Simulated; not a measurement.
# MgF2: response to strain

Aim: deform MgF2 (equal xx and yy strain of -3 %) and compute stress, forces and field gradients with LAPW, PAW and all-electron datasets made for the crystal.

Program: an electronic-structure code. Level of theory: DFT PBE, scalar-relativistic. These are calculated values, not measurements.

## (1) The starting structure

It takes space group P4_2/mnm (No. 136, tetragonal). Conventional cell: a = 4.621 Å, b = 4.621 Å, c = 3.016 Å, α = 90.00°, β = 90.00°, γ = 90.00°. Mg (site symmetry mmm) has 6 F at 1.98 Å as nearest neighbours. F (site symmetry m2m) has 3 Mg at 1.98 Å as nearest neighbours.

As a file:

```xyz
6
Lattice="4.6213 0.0000 0.0000 0.0000 4.6213 0.0000 0.0000 0.0000 3.0159" Properties=species:S:1:pos:R:3 pbc="T T T"
Mg    0.0000    0.0000    0.0000
Mg    2.3107    2.3107    1.5079
F     1.3993    1.3993    0.0000
F     0.9113    3.7100    1.5079
F     3.2220    3.2220    0.0000
F     3.7100    0.9113    1.5079
```

Atoms are numbered in the order of the input: Mg1, Mg2, F3, F4, F5, F6.

## (2) After the deformation

Space group P4_2/mnm before, P4_2/mnm after.

## (3) LAPW, all electrons

The input, input.yaml:

```yaml
crystal:
  lattice:
    - [4.482661, 0.0, 0.0]
    - [0.0, 4.482661, 0.0]
    - [0.0, 0.0, 3.0159]
  atoms:
    - { symbol: Mg, position: [0.0, 0.0, 0.0] }
    - { symbol: Mg, position: [0.5, 0.5, 0.5] }
    - { symbol: F, position: [0.3028, 0.3028, 0.0] }
    - { symbol: F, position: [0.1972, 0.8028, 0.5] }
    - { symbol: F, position: [0.6972, 0.6972, 0.0] }
    - { symbol: F, position: [0.8028, 0.1972, 0.5] }
kpoints:
  mp_grid: { grid: [5, 5, 7] }
  band_path:
    path:
      - [0.0, 0.0, 0.0]
      - [0.0, 0.5, 0.0]
      - [0.5, 0.5, 0.0]
      - [0.0, 0.0, 0.0]
      - [0.0, 0.0, 0.5]
      - [0.0, 0.5, 0.5]
      - [0.5, 0.5, 0.5]
      - [0.0, 0.0, 0.5]
      - [0.0, 0.5, 0.0]
    npoints: 5
scf:
  occupations: { method: fermi_dirac, width: 0.02 }
hamiltonian:
  xc: pbe
  pseudopotentials: { kind: all_electron, lapw: { basis_error: 0.001 } }
output:
  forces: true
  stress: true
  eigenvalues: true
```

Command:

```
$ dft run input.yaml --threads 2 --pin off --max-ram 6144MiB --backend cpu --events-out ev --progress --plain --runs-dir out
```

The log of the run:

```text
LAPW: plane waves up to 10.191 Å⁻¹, error target 1.0e-3 eV per atom; small_component_spin mean_spin; F in spheres of 0.945 Å, 7 of its electrons in bands, Dirac shells []; Mg in spheres of 0.974 Å, 10 of its electrons in bands, Dirac shells []
Engine: dft
Pseudopotentials: kind: all_electron
Pseudopotential: Mg, LAPW, valence charge 10, Koelling and Harmon's equation, gaussian nucleus
Pseudopotential: F, LAPW, valence charge 7, Koelling and Harmon's equation, gaussian nucleus
Functional definition: PBE
  parameter kappa = 0.804
  parameter beta = 0.06672455060314922
  exchange = pbe_x(kappa = kappa, mu = beta*pi^2/3)
  correlation = pbe_c(beta = beta)
Crystal: 6 atoms, lattice volume = 60.602 Å³
Basis set: ecut = 395.69781771284823 eV, 1081 PW (Γ), exchange–correlation at level 2
Bands: 30, of which v1, the nominal top of the filled ones, is band 24 counted from 1 (23 counted from 0)
Symmetry: 16 space group operations
Space group: P42/mnm (ITA 136), of the structure as read, at distance tolerance 3.9e-5 Å
k-points: 24 of 175
Non-local potential: Mg, projectors of the file, none
Non-local potential: F, projectors of the file, none
Initial density: superposition of atomic densities (chi_scale 0.1, normalization cell, long waves kept (reshape's long-wave potential 0.00 eV rms))
Initial wavefunctions: plane waves of lowest kinetic energy (no species holds an atomic orbital)
Functional: x = pbe(κ = 0.804, μ = 0.2195149727645171), c = pbe(β = 0.06672455060314922)
iter 1 solved again at ethr=6.97e-3 eV; its pass at ethr=1.00e-1 eV (dr2=3.35e0 eV) is discarded
SCF iter   1: F=—  HF=-21790.178010 eV  |F-HF|=—  |Δ(HF+E_count)|=         —  Δρ=7.74e-2  dr2=3.34e0  ethr=6.97e-3  ⟨swp⟩=2.1  Hψ=4750  notcnv=0
preconditioner: auto → Resta (q_TF=auto, 2.624 Å⁻¹)  ε∞=2.5  [insulator: Δε(μ)=9.182 eV  Ē_g=21.712 eV  σ=0.020 eV  W_gap=1.00  n_scr=18 (ndim 8)  ℏωp=27.0 eV  f_vac=0.000  D(μ)=0.00/eV (n_scr^D=0)  ε∞_Penn≈2.5]
iter 2 solved again at ethr=4.25e-4 eV; its pass at ethr=6.96e-3 eV (dr2=2.04e-1 eV) is discarded
SCF iter   2: F=—  HF=-21787.645780 eV  |F-HF|=—  |Δ(HF+E_count)|=    2.53e0  Δρ=1.89e-2  dr2=2.03e-1  ethr=4.25e-4  ⟨swp⟩=2.1  Hψ=3847  notcnv=0
SCF iter   3: F=—  HF=-21787.596964 eV  |F-HF|=—  |Δ(HF+E_count)|=         —  Δρ=1.82e-2  dr2=2.07e-1  ethr=4.24e-4  ⟨swp⟩=2.5  Hψ=2174  notcnv=0
the basis was enlarged: its passes take 742.5 KiB over the memory plan, 2 of 2 planned eigensolver slots
SCF iter   4: F=—  HF=-21787.635209 eV  |F-HF|=—  |Δ(HF+E_count)|=   3.82e-2  Δρ=4.02e-3  dr2=1.00e-2  ethr=4.24e-4  ⟨swp⟩=3.0  Hψ=2304  notcnv=0
SCF iter   5: F=—  HF=-21787.641888 eV  |F-HF|=—  |Δ(HF+E_count)|=   6.68e-3  Δρ=6.98e-4  dr2=3.15e-4  ethr=2.08e-5  ⟨swp⟩=3.0  Hψ=2215  notcnv=0
SCF iter   6: F=—  HF=-21787.642068 eV  |F-HF|=—  |Δ(HF+E_count)|=   1.80e-4  Δρ=1.39e-4  dr2=1.36e-5  ethr=6.56e-7  ⟨swp⟩=3.0  Hψ=2202  notcnv=0
SCF iter   7: F=—  HF=-21787.642116 eV  |F-HF|=—  |Δ(HF+E_count)|=   4.78e-5  Δρ=2.97e-5  dr2=7.30e-7  ethr=2.84e-8  ⟨swp⟩=3.0  Hψ=2241  notcnv=0
SCF iter   8: F=-21787.642117 eV  HF=-21787.642117 eV  |F-HF|=3.71e-10  |Δ(HF+E_count)|=   1.28e-6  Δρ=2.71e-6  dr2=5.18e-9  ethr=1.52e-9  ⟨swp⟩=3.0  Hψ=2360  notcnv=0
SCF 1 converged in 8 iterations: F = -21787.642117 eV  dr2 = 5.18e-9
NSCF: frozen V_eff on 41 k-points
SCF converged after 8 iterations
Free energy (F): -21787.642117 eV
Harris-Foulkes:  -21787.642117 eV  (|F-HF|=3.71e-10)
Internal energy: -21787.642117 eV  (E = F + TS)
E sigma→0 (E₀):  -21787.642117 eV
Fermi energy:    6.833760 eV
--- Per-component energies (eV) ---
  E_band       = -789.482774
  E_kinetic    = 21808.524757
  E_xc         = -2038.310216
  E_electrostatic = -41557.856658  (all electrons and nuclei)
  E_smearing   = -0.000000  (= −TS)
  E_closure    = 0.000000  (closes the sum)
  E_atoms      = -21756.507051  (free atoms, spherical and without spin; not in F)
  Σ components = -21787.642117   (vs F -21787.642117, Δ=0.00e0)
  Basis errors (estimates in eV, not in F): energy 4.7e-4 per atom: plane waves 4.3e-4 (2.5e-4 summed), levels above the bands 1.2e-265, relativity 2.8e-7, radial functions 4.4e-5, core shells 1.6e-6; eigenvalues (radial functions only) 5.8e-6; not estimated: angular momenta, meshes, grids; target (lapw.basis_error) 1.0e-3; muffin-tin radii F 0.945 Å, Mg 0.974 Å
--- Forces (eV/Å), atoms counted from 1 ---
  atom   1  Mg     0.00000000    -0.00000000     0.00000000
  atom   2  Mg     0.00000000     0.00000000     0.00000000
  atom   3  F     -0.03561507    -0.03561507     0.00000000
  atom   4  F      0.03561507    -0.03561507     0.00000000
  atom   5  F      0.03561507     0.03561507     0.00000000
  atom   6  F     -0.03561507     0.03561507     0.00000000
  max |Σ_I F_I| component: 2.08e-17 eV/Å
--- Stress (GPa, compression-positive) ---
       14.609208       0.000000       0.000000
        0.000000      14.609208       0.000000
        0.000000       0.000000      13.145342
  P = ⅓ Tr σ = 14.1213 GPa (141.213 kbar)
--- Band table (eV; the first three rows and the last of 24) ---
  k-point 0: bands = ["-67.4968", "-67.4952", "-34.2894", "-34.2894", "-34.2559", "-34.2559", "-34.2502", "-34.2446", "-17.9917", "-16.9890", "-16.9890", "-16.9309", "-1.2915", "0.2281", "0.8301", "0.8301", "0.9149", "1.0219", "1.6835", "1.6835", "2.2707", "2.7154", "2.7154", "3.0204", "10.6466", "15.7589", "15.7589", "17.0523", "18.0869", "19.8284"]
  k-point 1: bands = ["-67.4962", "-67.4948", "-34.2863", "-34.2863", "-34.2604", "-34.2559", "-34.2559", "-34.2555", "-17.9050", "-16.9785", "-16.9785", "-16.9433", "-1.1576", "0.3762", "0.7257", "0.8877", "0.8877", "0.9442", "1.5183", "1.5183", "1.8838", "2.6367", "2.6367", "2.9044", "11.2580", "16.2236", "16.2236", "17.3311", "18.1123", "19.9305"]
  k-point 2: bands = ["-67.4947", "-67.4938", "-34.2831", "-34.2799", "-34.2787", "-34.2787", "-34.2564", "-34.2564", "-17.6777", "-17.0025", "-16.9547", "-16.9547", "-0.8024", "0.3781", "0.6585", "0.7906", "0.8978", "0.8978", "1.1308", "1.3323", "1.3323", "2.4202", "2.4202", "2.5598", "12.7336", "17.3158", "17.3158", "17.3641", "18.2358", "19.8811"]
  k-point 23: bands = ["-67.4933", "-67.4933", "-34.3013", "-34.3004", "-34.2717", "-34.2713", "-34.2582", "-34.2574", "-17.2217", "-17.1901", "-16.9999", "-16.9886", "-0.9249", "-0.8573", "-0.1886", "-0.1714", "1.1577", "1.4672", "1.5941", "1.8181", "2.2619", "2.3261", "2.4716", "2.5047", "16.0761", "16.7500", "17.1227", "17.5357", "18.4294", "18.4630"]
```

Wall time 19 s (2 threads of Arm Neoverse V1, shared host); peak memory 0.41 GiB.

Read from it: pressure 14.12 GPa; gap 7.63 eV, direct at Γ; largest force 0.050 eV/Å.

## (4) PAW with frozen cores

The input, input.yaml:

```yaml
crystal:
  lattice:
    - [4.482661, 0.0, 0.0]
    - [0.0, 4.482661, 0.0]
    - [0.0, 0.0, 3.0159]
  atoms:
    - { symbol: Mg, position: [0.0, 0.0, 0.0] }
    - { symbol: Mg, position: [0.5, 0.5, 0.5] }
    - { symbol: F, position: [0.3028, 0.3028, 0.0] }
    - { symbol: F, position: [0.1972, 0.8028, 0.5] }
    - { symbol: F, position: [0.6972, 0.6972, 0.0] }
    - { symbol: F, position: [0.8028, 0.1972, 0.5] }
kpoints:
  mp_grid: { grid: [5, 5, 7] }
scf:
  occupations: { method: fermi_dirac, width: 0.02 }
hamiltonian:
  xc: pbe
  pseudopotentials: { kind: paw }
output:
  forces: true
  stress: true
  eigenvalues: true
  efg: { contact_densities: true }
```

Command:

```
$ dft run input.yaml --threads 2 --pin off --max-ram 6144MiB --backend cpu --events-out ev --progress --plain --runs-dir out
```

The log of the run:

```text
[... 1 set-up line as earlier in the session ...]
Pseudopotentials: kind: paw
Pseudopotential: Mg, paw, valence charge 10, recommended cutoff 420 eV (normal)
Pseudopotential: F, paw, valence charge 7, recommended cutoff 420 eV (normal)
[... 5 set-up lines as earlier in the session ...]
Crystal: 6 atoms, lattice volume = 60.602 Å³
Basis set: ecut = 420 eV, 1187 PW (Γ), exchange–correlation on 60×60×48 points (8 copies of the dense FFT grid, shifted against one another)
Bands: 30, of which v1, the nominal top of the filled ones, is band 24 counted from 1 (23 counted from 0)
[... 2 set-up lines as earlier in the session ...]
k-points: 24 of 175
Non-local potential: Mg, projectors of the file, l = 0: 3, l = 1: 2, l = 2: 1
Non-local potential: F, projectors of the file, l = 0: 2, l = 1: 2, l = 2: 1
PAW form: soft (Blöchl's): semilocal exchange-correlation on the pseudo side does not see the compensation charge
PAW one-centre angular grid: Mg, 110 points (default); XC on 64 Gauss nodes
PAW one-centre angular grid: F, 110 points (default); XC on 64 Gauss nodes
Initial density: superposition of atomic densities (neutral atoms: chi_scale 0, normalization atom), corrected by the library's trained network
Initial wavefunctions: pseudopotential atomic-orbital guess
[... 1 set-up line as earlier in the session ...]
SCF iter   1: F=—  HF=-7090.802448 eV  |F-HF|=—  |Δ(HF+E_count)|=         —  Δρ=7.79e-4  dr2=1.39e-4  ethr=1.77e-3  ⟨swp⟩=6.0  Hψ=3300  notcnv=0
preconditioner: auto → Resta (q_TF=auto, 2.624 Å⁻¹)  ε∞=2.7  [insulator: Δε(μ)=7.636 eV  Ē_g=20.467 eV  σ=0.020 eV  W_gap=1.00  n_scr=18 (ndim 8)  ℏωp=27.0 eV  f_vac=0.070  D(μ)=0.00/eV (n_scr^D=0)  ε∞_Penn≈2.7]
SCF iter   2: F=—  HF=-7090.802596 eV  |F-HF|=—  |Δ(HF+E_count)|=   1.48e-4  Δρ=4.71e-4  dr2=5.77e-5  ethr=2.89e-7  ⟨swp⟩=2.5  Hψ=1570  notcnv=0  defer=14
SCF iter   3: F=—  HF=-7090.803307 eV  |F-HF|=—  |Δ(HF+E_count)|=   7.11e-4  Δρ=2.22e-4  dr2=1.88e-5  ethr=1.20e-7  ⟨swp⟩=2.3  Hψ=1121  notcnv=0  defer=1
automatic band count: iteration 3 solves 29 bands in place of 30: the levels show a gap, and the empty bands left out lie too high to hold charge; the band table lists the bands solved (type scf.n_extra_bands for more)
SCF iter   4: F=—  HF=-7090.803353 eV  |F-HF|=—  |Δ(HF+E_count)|=   4.60e-5  Δρ=5.70e-5  dr2=1.01e-6  ethr=3.93e-8  ⟨swp⟩=2.0  Hψ=1258  notcnv=0  defer=1
SCF iter   5: F=—  HF=-7090.803353 eV  |F-HF|=—  |Δ(HF+E_count)|=   1.48e-7  Δρ=3.71e-5  dr2=4.37e-7  ethr=2.11e-9  ⟨swp⟩=2.0  Hψ=1241  notcnv=0  defer=1
SCF iter   6: F=-7090.803353 eV  HF=-7090.803353 eV  |F-HF|=3.32e-10  |Δ(HF+E_count)|=   1.30e-7  Δρ=6.09e-6  dr2=9.80e-9  ethr=2.08e-10  ⟨swp⟩=4.8  Hψ=2847  notcnv=0
SCF 1 converged in 6 iterations: F = -7090.803353 eV  dr2 = 9.80e-9
SCF converged after 6 iterations
Free energy (F): -7090.803353 eV
Harris-Foulkes:  -7090.803353 eV  (|F-HF|=3.32e-10)
Internal energy: -7090.803353 eV  (E = F + TS)
E sigma→0 (E₀):  -7090.803353 eV
Fermi energy:    7.023693 eV
--- Per-component energies (eV) ---
  E_band       = -780.535861
  E_kinetic    = 992.134258
  E_local      = -5167.132863  (includes V_loc(G=0)·N_el)
  E_nonlocal   = 484.519062
  E_hartree    = 1860.088768
  E_xc         = -382.186300
  E_vxc        = -490.549475  (∫ρ·V_xc dr)
  E_paw        = -1387.767570  (= ΣΔE_a)
  E_vpaw       = -319.687410  (= ΣTr[D̂ρ^β])
  E_aug_tail   = 0.008084  (compensation charges beyond the density's cutoff)
  E_ewald      = -3490.466792
  E_smearing   = -0.000000  (= −TS)
  E_closure    = -0.000000  (closes the sum)
  Σ components = -7090.803353   (vs F -7090.803353, Δ=0.00e0)
--- Forces (eV/Å), atoms counted from 1 ---
  atom   1  Mg     0.00000000    -0.00000000     0.00000000
  atom   2  Mg     0.00000000     0.00000000     0.00000000
  atom   3  F     -0.03293912    -0.03293912     0.00000000
  atom   4  F      0.03293912    -0.03293912     0.00000000
  atom   5  F      0.03293912     0.03293912     0.00000000
  atom   6  F     -0.03293912     0.03293912     0.00000000
  max |Σ_I F_I| component: 6.94e-18 eV/Å
--- Stress (GPa, compression-positive) ---
       14.614452       0.000000       0.000000
        0.000000      14.614452       0.000000
        0.000000       0.000000      13.157256
  P = ⅓ Tr σ = 14.1287 GPa (141.287 kbar)
--- PAW observables at the nuclei: V_zz in 10²¹ V/m², potentials from the cell's mean, atoms counted from 1 ---
  atom   1  Mg V_zz =    +1.063575   η = 0.2669   by run symmetry: allowed
            electrostatic potential = -1101.738503 V   contact ρ = 7795.770621 e/Å³
  atom   2  Mg V_zz =    +1.063575   η = 0.2669   by run symmetry: allowed
            electrostatic potential = -1101.738503 V   contact ρ = 7795.770621 e/Å³
  atom   3  F  V_zz =    -4.408324   η = 0.2069   by run symmetry: allowed
            electrostatic potential = -736.974995 V   contact ρ = 3125.252987 e/Å³
  atom   4  F  V_zz =    -4.408324   η = 0.2069   by run symmetry: allowed
            electrostatic potential = -736.974995 V   contact ρ = 3125.252987 e/Å³
  atom   5  F  V_zz =    -4.408324   η = 0.2069   by run symmetry: allowed
            electrostatic potential = -736.974995 V   contact ρ = 3125.252987 e/Å³
  atom   6  F  V_zz =    -4.408324   η = 0.2069   by run symmetry: allowed
            electrostatic potential = -736.974995 V   contact ρ = 3125.252987 e/Å³
--- Band table (eV; the first three rows and the last of 24) ---
  k-point 0: bands = ["-67.3029", "-67.3014", "-34.0931", "-34.0931", "-34.0582", "-34.0582", "-34.0524", "-34.0468", "-17.8147", "-16.8080", "-16.8080", "-16.7514", "-1.1102", "0.4106", "1.0120", "1.0120", "1.0962", "1.2020", "1.8650", "1.8650", "2.4514", "2.8964", "2.8964", "3.2032", "10.8437", "15.9576", "15.9576", "17.2413", "18.2709"]
  k-point 1: bands = ["-67.3023", "-67.3009", "-34.0899", "-34.0899", "-34.0626", "-34.0582", "-34.0582", "-34.0577", "-17.7276", "-16.7976", "-16.7976", "-16.7634", "-0.9762", "0.5588", "0.9075", "1.0695", "1.0695", "1.1244", "1.6998", "1.6998", "2.0647", "2.8180", "2.8180", "3.0871", "11.4540", "16.4213", "16.4213", "17.5196", "18.2969"]
  k-point 2: bands = ["-67.3009", "-67.2999", "-34.0854", "-34.0824", "-34.0824", "-34.0822", "-34.0586", "-34.0586", "-17.4988", "-16.8220", "-16.7741", "-16.7741", "-0.6206", "0.5600", "0.8395", "0.9735", "1.0798", "1.0798", "1.3129", "1.5140", "1.5140", "2.6024", "2.6024", "2.7425", "12.9279", "17.5108", "17.5108", "17.5521", "18.4212"]
  k-point 23: bands = ["-67.2995", "-67.2994", "-34.1036", "-34.1027", "-34.0756", "-34.0753", "-34.0602", "-34.0593", "-17.0412", "-17.0095", "-16.8197", "-16.8081", "-0.7428", "-0.6753", "-0.0062", "0.0110", "1.3386", "1.6481", "1.7751", "1.9992", "2.4446", "2.5089", "2.6539", "2.6868", "16.2672", "16.9398", "17.3141", "17.7228", "18.6177"]
```

Wall time 1.7 s (2 threads of Arm Neoverse V1, shared host); peak memory 0.34 GiB.

Result: pressure 14.13 GPa; gap on the k mesh 7.64 eV (an odd mesh misses the zone boundary); largest force 0.047 eV/Å; Vzz Mg1 1.06 (η = 0.27), F3 -4.41 (η = 0.21) (10²¹ V/m²).

[end of part 1 of 2]
